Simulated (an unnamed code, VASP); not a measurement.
## FePt3: VASP beside the unnamed code

```xyz
4
Lattice="3.8910 0.0000 0.0000 0.0000 3.8910 0.0000 0.0000 0.0000 3.8910" Properties=species:S:1:pos:R:3 pbc="T T T"
Fe    0.0000    0.0000    0.0000
Pt    0.0000    1.9455    1.9455
Pt    1.9455    1.9455    0.0000
Pt    1.9455    0.0000    1.9455
```

The cell is a database's computed one.

Alike in both runs: task single point; functional PBE; k mesh 4 × 4 × 4; occupations gaussian, width 0.1 eV; collinear spin.

|  | VASP | unnamed code |
| --- | --- | --- |
| version | VASP 6.6.1 | unnamed code |
| potentials or method | VASP PAW PBE potentials, release 64 (Fe, Pt) | scalar-relativistic, plane waves, PAW |
| plane-wave cutoff (eV) | 520 | 420 |
| valence electrons in the cell | 38 | 70 |

```tsv
	VASP	unnamed code	unnamed code less VASP
gap on the k mesh at the Fermi level (eV)	none	none	-
pressure (GPa)	2.9	3.5	+0.61
net moment per atom (μB)	1.11	1.11	+0.002
size of the moment on the site where the two differ most (μB)	3.33	3.38	+0.051
```

Site moments also hang on the region over which each program counts them. A gap of «none» marks a metal or a gap that the smearing closes. The two sets of potentials don't hold the same shells in valence.

Caveats: the k mesh is coarse (spacing up to 0.40 Å⁻¹), so the values aren't converged. Spin-orbit coupling is left out, which matters for the levels of Pt.
